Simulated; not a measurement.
**AgBr: energy and pressure over a range of volumes**

An exercise on one series of results from a longer session: the logs are not shown, and one member is left open.

Computed with an electronic-structure code (DFT LDA, scalar-relativistic, unless a step's input says otherwise).

## The starting structure

Symmetry: Fm-3m, No. 225, cubic system. The conventional cell has a = 5.772 Å, b = 5.772 Å, c = 5.772 Å, α = 90.00°, β = 90.00°, γ = 90.00°. Ag (site symmetry m-3m) has 6 Br at 2.89 Å as nearest neighbours. Around Br (site symmetry m-3m) lie 6 Ag at 2.89 Å.

Structure file:

```
CELL_PARAMETERS angstrom
0.00000 2.88605 2.88605
2.88605 0.00000 2.88605
2.88605 2.88605 0.00000
ATOMIC_POSITIONS crystal
Ag 0.50000 0.50000 0.50000
Br 0.00000 0.00000 0.00000
```

Structure: COD 9011682, as refined from experiment and not relaxed.

Atoms are numbered in the order of the input: Ag1, Br2.

The first run:

Contents of input.yaml:

```yaml
crystal:
  lattice:
    - [0.0, 2.8470445428, 2.8470445428]
    - [2.8470445428, 0.0, 2.8470445428]
    - [2.8470445428, 2.8470445428, 0.0]
  atoms:
    - { symbol: Ag, position: [0.5, 0.5, 0.5] }
    - { symbol: Br, position: [0.0, 0.0, 0.0] }
kpoints:
  mp_grid: { grid: [7, 7, 7] }
scf:
  occupations: { method: fermi_dirac, width: 0.03 }
hamiltonian:
  xc: lda
  pseudopotentials: { kind: all_electron, lapw: { basis_error: 0.0005 } }
output:
  forces: true
  stress: true
  eigenvalues: true
```

The run is started by

```
$ dft run input.yaml --threads 1 --pin off --max-ram 3072MiB --backend cpu --events-out ev --progress --plain --runs-dir out
```

Steps of the session up to this table: Volume × 0.96, LAPW; Volume × 0.96, PAW; Volume × 0.96, crystal datasets; Volume × 0.98, LAPW; Volume × 0.98, PAW; Volume × 1.02, LAPW; Volume × 1.02, PAW; Volume × 1.04, LAPW; Volume × 1.04, PAW; Volume × 1.04, crystal datasets.

One table of the session follows, with a row left open; its other results are not shown here.

It belongs to the step «Fits». 

```
          method  volume (Å³/atom)  pressure (GPa)
            LAPW            23.077           -3.16
            LAPW            23.558           -4.06
            LAPW            24.039           -4.83
            LAPW            24.520           -5.50
            LAPW            25.000           -6.07
             PAW            23.077           -3.17
             PAW            23.558           -4.06
             PAW            24.039           -4.83
             PAW            24.520           -5.50
             PAW            25.000               ?
crystal datasets            23.077           -3.16
crystal datasets            24.039           -4.83
crystal datasets            25.000           -6.07
```

Q: Estimate the row for PAW, 25.000 from the others.

As computed: pressure (GPa): -6.08. In the column «pressure (GPa)» it is the lowest.

To keep in mind: Warnings in the runs' records: gradients without spin orbit, crystal datasets made.

Cost: 13 timed runs behind this (inputs of 2 atoms) took 2.1 to 20 s of wall time each (median 5.1 s), on one thread of Arm Neoverse V2. The hosts were shared, and the program was a development build.
